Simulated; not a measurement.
**Computed properties of GdZn**

```
Gd Zn
1.0
     3.58385    0.00000    0.00000
     0.00000    3.58385    0.00000
     0.00000    0.00000    3.58385
Gd Zn
1 1
Direct
  0.00000 0.00000 0.00000
  0.50000 0.50000 0.50000
```

Atoms are numbered in the order listed.

Structure from Materials Project entry mp-2497 (possibly hypothetical), not relaxed further.

Semilocal functionals without a Hubbard term describe localised f shells poorly; where the shell is localised, the real material differs.

The magnetic state is the one reached from the start moments; no search over orders was made, so it needn't be the ground state.

Spin–orbit coupling is left out, though it moves levels of the heavy atoms by tenths of an eV or more.

Methods: DFT, r2SCAN, all-electron LAPW, scalar-relativistic; DFT, r2SCAN, PAW with the program's default frozen-core files, scalar-relativistic.

For LAPW: a Γ-centred 11×11×11 k mesh, Fermi–Dirac smearing of 0.03 eV, basis error target 1 meV/atom, spin-polarised from start moments Gd1 7 μB. PAW takes a cutoff of 500 eV at this cell (files made with PBE, cores remade for this functional). The runs share mesh, smearing and spin set-up. Values come from LAPW unless marked.

- Pressure at this cell: 0.00 GPa
- Volume per atom: 23.02 Å³

Task: Density of states at the Fermi level (0.2 eV bin): what does the calculation give?

Result: 1.32 states/eV per cell.

Task: Give the computed value. Band gap.

Result: none: bands cross the Fermi level, a metal.

Task: Predict this quantity. Moment of the cell.

Result: 7.73 μB.

Task: Moments in the spheres: what does the calculation give?

Result: Gd1 7.43, Zn2 0.05 μB.

Task: Give the computed value. Bader charges (from the PAW run).

Result: Gd1 +1.18, Zn2 -1.18 e.

Task: Predict this quantity. Löwdin charges (with 0.40 e of the cell spilling out of the atomic basis, so their sizes and signs hang on that basis).

Result: Gd1 -0.57, Zn2 0.98 e.

Cost: of two timed runs behind this (inputs of 2 atoms), the shorter took 52 s of wall time and the longer 90 s, on one thread (processor not recorded). The program was a development build.
